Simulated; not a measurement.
## Convergence of YSe

```yaml
crystal:
  lattice:
    - [0.00000, 2.87838, 2.87838]
    - [2.87838, 0.00000, 2.87838]
    - [2.87838, 2.87838, 0.00000]
  atoms:
    - { symbol: Y, position: [0.50000, 0.50000, 0.50000] }
    - { symbol: Se, position: [0.00000, 0.00000, 0.00000] }
```

Atom numbers follow the list: Y1, Se2.

The cell is the one relaxed in the Materials Project (mp-2637), not relaxed further here; entries there can be hypothetical.

Spin polarisation is left out, and whether a magnetic state lies lower isn't shown here.

These are results of an electronic-structure code, DFT, PBE, PAW with the program's default frozen-core files, scalar-relativistic, not measurements.

The runs use a Γ-centred 11×11×11 k mesh, Fermi–Dirac smearing of 0.03 eV, cutoff 420 eV, no spin polarisation. One setting is then changed at a time.

```
         k mesh  free energy less the base's (meV/atom)  P (GPa)
11×11×11 (base)                                     0.0     0.57
          3×3×3                                    44.5        ?
          6×6×6                                   -12.3     0.53
          8×8×8                                     2.4        ?
       15×15×15                                    -2.0     0.54
```

Question: Give the missing entry: row "3×3×3", column "P (GPa)".

Answer: 1.04.

Question: Fill in "P (GPa)" for the row "8×8×8".

Answer: 0.63.

Run times: 5 timed runs behind this (inputs of 2 atoms) needed 1.1 to 17 s of wall time each (median 1.5 s), on one thread (processor not recorded). The program was a development build.
